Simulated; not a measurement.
The system is AgPt3.

```
Pt Ag
1.0
     3.90000    0.00000    0.00000
     0.00000    3.90000    0.00000
     0.00000    0.00000    3.90000
Pt Ag
3 1
Direct
  0.50000 0.50000 0.00000
  0.50000 0.00000 0.50000
  0.00000 0.50000 0.50000
  0.00000 0.00000 0.00000
```

```yaml
Program: an electronic-structure code
Task: single point
Functional: PBE
Potentials_or_basis: built-in PAW
Cutoff: "420 eV (not typed: the program's choice for these potentials)"
k_mesh: 7 × 7 × 7
Occupations: fermi-dirac, width 0.05 eV
Spin: no spin polarisation
```

On this cell: pressure 18.7 GPa; largest force zero by symmetry; band gap on the k mesh none (metal or under the smearing width).

The same run follows on a disturbed copy (atoms moved at random, drawn with an rms of 0.05 Å):

```
Pt Ag
1.0
     3.90000    0.00000    0.00000
     0.00000    3.90000    0.00000
     0.00000    0.00000    3.90000
Pt Ag
3 1
Direct
  0.49508 0.49779 0.99349
  0.50347 0.99422 0.50772
  0.00295 0.49218 0.50020
  0.99047 0.99869 0.99273
```

Q: What does the disturbed cell give?

A: The energy (extrapolated to zero smearing) moves by +11.3 meV/atom; pressure 19.2 GPa; largest force 0.911 eV/Å; band gap on the k mesh none (metal or under the smearing width).

Forces on the atoms (eV/Å):
```
Pt   0.073 -0.066  0.597
Pt  -0.380  0.024 -0.828
Pt  -0.151  0.234 -0.421
Ag   0.458 -0.193  0.652
```

Stress tensor (GPa, compression positive):
```
19.20  0.04  0.37
 0.04 19.08 -0.14
 0.37 -0.14 19.28
```

Caveats: so large a pressure means that the cell lies far from this level's equilibrium, or that cutoff or potentials fall short (some runs).

Run times: of two timed runs behind this (PBE single point; inputs of 4 atoms), the shorter took 1.1 s of wall time and the longer 14 s, on 2 threads of Arm Neoverse V2. Launch command: `dft run input.yaml --threads 2 --pin off --max-ram 5120MiB --backend cpu --events-out ev --progress --plain --runs-dir out`. The hosts were shared, and the program was a development build.
